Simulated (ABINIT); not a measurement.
# Eu: equation of state with PBE

Crystal: Eu.

```
CELL_PARAMETERS angstrom
0.00000 2.78930 2.78930
2.78930 0.00000 2.78930
2.78930 2.78930 0.00000
ATOMIC_POSITIONS crystal
Eu 0.00000 0.00000 0.00000
```

This isn't the form of Eu at room conditions, which is bcc.

| Property | Result |
| --- | --- |
| Program | ABINIT 10.8.3 (patched build) |
| Task | equation of state |
| Functional | PBE |
| Potentials or basis | JTH PAW PBE v2.0 |
| Cutoff | 544 eV |
| k mesh | 8 × 8 × 8 |
| Occupations | fermi-dirac, width 0.05 eV |
| Spin | collinear spin, ferromagnetic start |
| Starting moments | [7.0] μB |
| Fine-grid cutoff | 1088.46 eV |
| Exchange and correlation inside the PAW spheres | full angular mesh (pawxcdev 0, this build's default; the released program takes 1) |

```json
{"Equilibrium volume": "39.85 Å³/atom (rough: see the caveat)", "Bulk modulus": "18.9 GPa (rough)"}
```

Energy against volume, from the lowest point:
```csv
volume (Å³/atom),energy (meV/atom)
40.799,0.00
41.667,3.27
42.535,8.27
43.403,14.86
44.271,22.88
45.139,32.18
46.007,42.56
```

Run time: 8.3 min on 1 thread of Arm Neoverse V2, with other jobs on the host, peak memory 0.2 GiB.

Caveat: pressures at fixed basis lie under the slope of the energies; the minimum lies near or beyond the end of the volumes run. The state reached can hang on the start; a lower one may exist.
